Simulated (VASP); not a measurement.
Crystal: MgO2.

```xyz
12
Lattice="4.8286 0.0000 0.0000 0.0000 4.8286 0.0000 0.0000 0.0000 4.8286" Properties=species:S:1:pos:R:3 pbc="T T T"
Mg    0.0000    0.0000    0.0000
Mg    2.4143    0.0000    2.4143
Mg    2.4143    2.4143    0.0000
Mg    0.0000    2.4143    2.4143
O     2.8461    4.3968    0.4318
O     4.3968    0.4318    2.8461
O     0.4318    2.8461    4.3968
O     1.9825    1.9825    1.9825
O     2.8461    2.8461    2.8461
O     4.3968    1.9825    0.4318
O     0.4318    4.3968    1.9825
O     1.9825    0.4318    4.3968
```

The cell is a database's computed one.

* Program: VASP 6.6.1
* Task: relaxation of cell and atoms
* Functional: PBE
* Potentials or basis: VASP PAW PBE potentials, release 64 (Mg_pv, O)
* Cutoff: 600 eV
* k mesh: 6 × 6 × 6
* Occupations: fermi-dirac, width 0.05 eV
* Spin: no spin polarisation

At the start: pressure 5.4 GPa; volume 9.38 Å³/atom.

How do energy, volume and symmetry change on relaxing?

Over 5 steps the energy falls by 6.1 meV/atom and the volume is 9.75 Å³/atom (+4.0 %); space group Pa-3 (No. 205, to 0.05 Å).

Step by step:
| step | energy change (eV) | largest force (eV/Å) | pressure (GPa) | volume (Å³) |
| --- | --- | --- | --- | --- |
| 1 | 0.0000 | 0.0430 | 5.45 | 112.58 |
| 2 | -0.0601 | 0.3333 | -1.38 | 117.86 |
| 3 | -0.0663 | 0.2485 | 0.12 | 116.58 |
| 4 | -0.0688 | 0.2031 | -0.03 | 117.39 |
| 5 | -0.0728 | 0.0008 | 0.02 | 117.04 |

Final structure:
```yaml
crystal:
  lattice:
    - [4.89148, 0.00000, 0.00000]
    - [0.00000, 4.89148, 0.00000]
    - [0.00000, 0.00000, 4.89148]
  atoms:
    - { symbol: Mg, position: [0.00000, 0.00000, 0.00000] }
    - { symbol: Mg, position: [0.50000, 0.00000, 0.50000] }
    - { symbol: Mg, position: [0.50000, 0.50000, 0.00000] }
    - { symbol: Mg, position: [0.00000, 0.50000, 0.50000] }
    - { symbol: O, position: [0.58887, 0.91113, 0.08887] }
    - { symbol: O, position: [0.91113, 0.08887, 0.58887] }
    - { symbol: O, position: [0.08887, 0.58887, 0.91113] }
    - { symbol: O, position: [0.41113, 0.41113, 0.41113] }
    - { symbol: O, position: [0.58887, 0.58887, 0.58887] }
    - { symbol: O, position: [0.91113, 0.41113, 0.08887] }
    - { symbol: O, position: [0.08887, 0.91113, 0.41113] }
    - { symbol: O, position: [0.41113, 0.08887, 0.91113] }
```

The PBE cell relaxation behind this (12 atoms in its input) took 9.8 min on one MPI rank of Intel Xeon Platinum 8259CL (Skylake/Cascade Lake). The command was `mpirun -np 1 vasp_std > vasp.out`. The host was shared, so the time is rough.
